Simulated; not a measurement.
**Calculated quadrupolar parameters for MgHOF**

The cell is a computed structure from the Materials Project (it need not be an observed phase).

Space group Pnma (No. 62); a = 10.2186, b = 3.1273, c = 4.7257 Å.

```
site  Wyckoff  site symmetry       x       y       z
  Mg       4c            .m.  0.6318  0.7500  0.9886
   H       4c            .m.  0.4291  0.7500  0.5885
   O       4c            .m.  0.9504  0.7500  0.7114
   F       4c            .m.  0.7071  0.2500  0.7483
```

One atom of each set is listed.

Method: Kohn–Sham DFT, PBE, plane waves and PAW, scalar-relativistic, 420 eV cutoff, Γ-centred 2×7×5 k-points, Fermi–Dirac smearing 0.02 eV.

Conventions: |V_zz| ≥ |V_yy| ≥ |V_xx|, η = (V_xx − V_yy)/V_zz, C_Q = eQV_zz/h.

²⁵Mg: I = 5/2, Q = 199.4 mb; H-2: I = 1, Q = 2.858 mb; O-17: I = 5/2, Q = -25.58 mb. Quadrupole moments are those of Pyykkö's year-2017 table.

Q: What field gradients does the calculation give at each kind of site?

A: 

```json
{"site": "Mg", "atoms": "4", "first shell": "3 F at 2.05–2.08 Å, 3 O at 2.06–2.08 Å", "V_zz (10²¹ V/m²)": "-0.61", "η": "0.67", "C_Q (MHz)": "-2.92"}
{"site": "H", "atoms": "4", "first shell": "1 O at 0.97 Å; also 1 F at 2.11 Å", "V_zz (10²¹ V/m²)": "4.20", "η": "0.00", "C_Q (MHz)": "0.290"}
{"site": "O", "atoms": "4", "first shell": "1 H at 0.97 Å, 3 Mg at 2.06–2.08 Å", "V_zz (10²¹ V/m²)": "12.22", "η": "0.05", "C_Q (MHz)": "-7.56"}
{"site": "F", "atoms": "4", "first shell": "3 Mg at 2.05–2.08 Å; also 1 H at 2.11 Å", "V_zz (10²¹ V/m²)": "-3.49", "η": "0.28", "C_Q (MHz)": "–"}
```

At H V_zz points along its bond to O (within 1°). At O V_zz points along its shortest bond, to H (within 1°). At F V_zz stands upright on the plane through its three neighbours (within 4°).

F has no stable isotope with a ground-state quadrupole moment in the table, so no C_Q is given.

The run behind this (16 atoms in its input) needed 8.7 s (wall time) on one thread of Intel Xeon 6975P-C (Granite Rapids). The command was `dft run input.yaml --threads 1 --pin off --max-ram 2560MiB --backend cpu --events-out ev --progress --plain --runs-dir out`. The host was shared, and the program was a development build.
